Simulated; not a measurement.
# Property card for BeBr2

The calculation used DFT PBE+D3(BJ), scalar-relativistic, plane waves, PAW.

Plane waves to 420 eV, a k mesh through Γ of 6×6×6 on the computed 6-atom cell and Gaussian smearing (0.02 eV); no spin polarisation.

The structure is relaxed at this level of theory with its symmetry kept. Whether it is the stable form of this composition wasn't checked.

```cif
data_structure
_symmetry_space_group_name_H-M 'P 1'
_symmetry_Int_Tables_number 1
_cell_length_a 6.5158
_cell_length_b 6.5158
_cell_length_c 6.5158
_cell_angle_alpha 129.814
_cell_angle_beta 73.505
_cell_angle_gamma 130.063
_cell_volume 158.71
loop_
_atom_site_label
_atom_site_type_symbol
_atom_site_fract_x
_atom_site_fract_y
_atom_site_fract_z
_atom_site_occupancy
Be1 Be 0.25000 0.25000 0.00000 1
Be2 Be 0.75000 0.75000 0.00000 1
Br1 Br 0.11536 0.21753 0.33289 1
Br2 Br 0.88464 0.78247 0.66711 1
Br3 Br 0.38464 0.71753 0.10217 1
Br4 Br 0.61536 0.28247 0.89783 1
```

```json
{
  "Space group": "Ibam (No. 72)",
  "Volume per atom": "26.45 Å³",
  "Kohn–Sham band gap": "5.34 eV, indirect from (0.271, -0.271, -0.271) to Γ",
  "Löwdin character of the top 1 eV of the valence band": "Br 4p 99 %",
  "Electron masses at the edge by Cartesian direction of the standard setting (m_e; degenerate bands sorted by energy; no spin-orbit coupling)": "x: 0.35; y: 0.34; z: 0.32",
  "Hole masses at the edge by Cartesian direction of the standard setting (m_e; degenerate bands sorted by energy; no spin-orbit coupling)": "x: 1.6; y: 8.9; z: 2.2",
  "Bulk modulus": "8.9 GPa",
  "Its pressure derivative": "8.5",
  "Electronic dielectric constant xx, yy, zz of the standard setting (independent particles)": "3.5, 3.5, 3.7",
  "Bader charges (e)": "Be (2 in the cell) 1.64, Br (4 in the cell) -0.82"
}
```

Timing: 12 of the runs behind this (inputs of 6 atoms) needed 12 s to 3.6 min of wall time each (median 39 s), on one thread of Arm Neoverse V1. Among them: PBE+D3(BJ) fixed-volume relaxation (7 runs), 33 to 42 s each; PBE+D3(BJ) cell relaxation, 57 s; PBE+D3(BJ) single point, 1.7 min. Launch command: `dft run input.yaml --threads 1 --pin off --max-ram 2560MiB --backend cpu --events-out ev --progress --plain --runs-dir out`. The times give a sense of scale, and aren't a controlled comparison. The hosts were shared, so the times are rough. The program was a development build.
